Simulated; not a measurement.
A plane-wave DFT run (scalar-relativistic PAW potentials unless the input names others): input and command.

```yaml
crystal:
  lattice:
    - [2.8107855854, 0.0, 0.0]
    - [-1.4053927927, 2.4342117215, 0.0]
    - [0.0, 0.0, 8.2473362298]
  atoms:
    - { symbol: W, position: [0.3333333333, 0.6666666667, 0.75] }
    - { symbol: W, position: [0.6666666667, 0.3333333333, 0.25] }
    - { symbol: "N", position: [0.0, 0.0, 0.9098686533] }
    - { symbol: "N", position: [0.0, 0.0, 0.0901313467] }
    - { symbol: "N", position: [0.0, 0.0, 0.4098686533] }
    - { symbol: "N", position: [0.0, 0.0, 0.5901313467] }
basis:
  ecutwfc: 420
kpoints:
  mp_grid: { grid: [12, 12, 4] }
hamiltonian:
  xc: gga
scf:
  occupations: { method: gaussian, width: 0.05 }
  max_iter: 80
output:
  forces: true
  eigenvalues: true
  stress: true
```

```bash
dft run input.yaml --threads 1 --pin off --max-ram 2560MiB --backend cpu --events-out ev --progress --plain --runs-dir out
```

Problem. Will this input run?

Solution. The program refuses it, because of an unknown functional (hamiltonian.xc: "pbesol" → "gga"). With the sound run's settings it is accepted.

Abridged log:
```
Error: YAML parse error: error: line 18 column 7: hamiltonian.xc: unknown variant `gga`, expected one of `lda`, `lda-pw`, `pw92`, `pbe`, `pbesol`, `rpbe`, `revpbe`, `blyp`, `pbe0`, `revpbe0`, `b3lyp`, `b3lyp5`, `hse06`, `wpbeh`, `hiss`, `lc_wpbe`, `cam_b3lyp`, `hf`, `r2scan`, `r2scanh`, `r2scan0`, `r2scan50`
  --> <input>:18:7
   |
16 |   mp_grid: { grid: [12, 12, 4] }
17 | hamiltonian:
18 |   xc: gga
   |       ^ hamiltonian.xc: unknown variant `gga`, expected one of `lda`, `lda-pw`, `pw92`, `pbe`, `pbesol`, `rpbe`, `revpbe`, `blyp`, `pbe0`, `revpbe0`, `b3lyp`, `b3lyp5`, `hse06`, `wpbeh`, `hiss`, `lc_wpbe`, `cam_b3lyp`, `hf`, `r2scan`, `r2scanh`, `r2scan0`, `r2scan50`
19 | scf:
20 |   occupations: { method: gaussian, width: 0.05 }
   |
```